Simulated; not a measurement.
BiTe3:

```xyz
4
Lattice="2.1584 1.2462 8.2915 -2.1584 1.2462 8.2915 0.0000 -2.4923 8.2915" Properties=species:S:1:pos:R:3 pbc="T T T"
Bi    0.0000    0.0000   15.1097
Te    0.0000    0.0000    4.8461
Te    0.0000    0.0000    0.5652
Te    0.0000    0.0000   19.3157
```

The cell comes from a database or a generator and needn't be the stable form of this composition.

Base run:

| Quantity | Value |
| --- | --- |
| Program | unnamed code |
| Functional | PBEsol |
| Potentials or basis | all-electron LAPW, scalar-relativistic |
| Cutoff | 170 eV |
| Density cutoff | 681 eV |
| Basis error allowed | 0.002 eV/atom |
| k mesh | 7 × 7 × 7 |
| Occupations | fermi-dirac, width 0.05 eV |
| Spin | no spin polarisation |

Its results: pressure -2.5 GPa; largest force 0.081 eV/Å.

The run is repeated on the same cell with these changes: functional from PBEsol to PBE. What comes out?

Pressure 0.0 GPa; largest force 0.071 eV/Å.

PBE binds less tightly than PBEsol, so the same cell stands under more pressure.

Not every run made on this cell is shown here.

Wall-clock times with 4 atoms in the input: PBE band structure, 34 s; PBEsol band structure, 38 s. They ran on 2 threads of AMD EPYC 7R43 (Zen 3). Each time covers all that its run computed. The hosts were shared with other jobs. The program was a development build.
